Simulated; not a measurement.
**GaP: moving Ga off its site**

GaP, F-43m, a = 5.505 Å. The program: PBE, PAW, 420 eV, Γ-centred 8×8×8 mesh on 2 atoms, Gaussian smearing 0.05 eV; no spin polarisation.

```
CELL_PARAMETERS angstrom
0.00000 2.75254 2.75254
2.75254 0.00000 2.75254
2.75254 2.75254 0.00000
ATOMIC_POSITIONS crystal
Ga 0.00000 0.00000 0.00000
P 0.75000 0.75000 0.75000
```

Atom 1 (Ga) moves by x along the unit vector (0.707, -0.707, 0.000), with its periodic images; all else is held. y is the free energy of the cell over the start, F the force along the path summed over the moved atoms. Symmetry makes y even in x.

```tsv
x (Å)	y (meV)	F (eV/Å)
-0.1000	47.00	0.94
-0.0500	?	?
0.0000	0.00	0.00
0.0125	0.73	-0.12
0.0250	2.93	-0.23
0.0375	6.60	-0.35
0.0625	18.34	-0.59
0.0750	26.41	-0.71
0.0875	35.97	-0.82
```

**Question.** Fit y = c2 x² + c4 x⁴ to the energies of the other rows, give the force constant, and predict energy and force of the missing row.

**Answer.** Least squares on the rows shown. y = 4690.7 x² + 937.09 x⁴. The force constant is 2 c2 = 9.38 eV/Å² (for all images moving together, not for a lone atom). With two atoms in a cubic cell this is the optical mode at Γ without the LO field: ω = 521.5 √(2 c2/μ) = 345 cm⁻¹ for μ = 21.45 u. The force −dy/dx at the missing row is 0.47 eV/Å (computed 0.47). At x = -0.0500 the fit asked for gives 11.73 meV. The run gave 11.73 meV, the same to the digits shown.

Timing: 9 of the runs behind this (PBE single point; inputs of 2 atoms) took 2.5 to 15 s of wall time each (median 11 s), on one thread of Intel Xeon Platinum 8259CL (Skylake/Cascade Lake). Launch command: `dft run input.yaml --threads 1 --pin off --max-ram 2560MiB --backend cpu --events-out ev --progress --plain --runs-dir out`. The hosts were shared with other jobs. The program was a development build.
